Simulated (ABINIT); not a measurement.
The system is GeSe.

```xyz
8
Lattice="10.7900 0.0000 0.0000 0.0000 3.8200 0.0000 0.0000 0.0000 4.3800" Properties=species:S:1:pos:R:3 pbc="T T T"
Se    1.5969    0.9550    2.2031
Se    6.9919    0.9550    4.3669
Se    3.7981    2.8650    0.0131
Se    9.1931    2.8650    2.1769
Ge    9.4844    0.9550    0.4643
Ge    4.0894    0.9550    1.7257
Ge    6.7006    2.8650    2.6543
Ge    1.3056    2.8650    3.9157
```

Base run:

```yaml
Program: ABINIT 10.8.3 (patched build)
Functional: PBE
Potentials_or_basis: JTH PAW PBE v2.0
Cutoff: 599 eV
k_mesh: 3 × 7 × 6
Occupations: fermi-dirac, width 0.05 eV
Spin: no spin polarisation
```

Its results: band gap on the k mesh 0.63 eV, indirect (least direct gap 0.73 eV); pressure 3.0 GPa; largest force 0.262 eV/Å.

The run is repeated on the same cell with these changes: functional from PBE to PBEsol; k mesh from 3 × 7 × 6 to 3 × 6 × 5. What comes out?

Band gap on the k mesh 0.66 eV, indirect (least direct gap 0.67 eV); pressure -0.3 GPa; largest force 0.199 eV/Å.

Several settings changed at once, so the effect can't be laid on one alone.

Caveats: an odd mesh through Γ misses points on the zone boundary, where band edges often lie (some runs); the PAW data sets were made with another functional, which shifts forces and pressure a little (some runs); the mesh misses the band edges, which the band path finds closer together (some runs).

Wall times with 8 atoms in the input: PBE single point, 7.5 min on one thread of Arm Neoverse V2; PBEsol band structure, 27 min on one thread of Arm Neoverse V1. Launch command: `abinit run.abi > log 2>&1`. This isn't a like-for-like benchmark. The hosts were shared with other jobs.
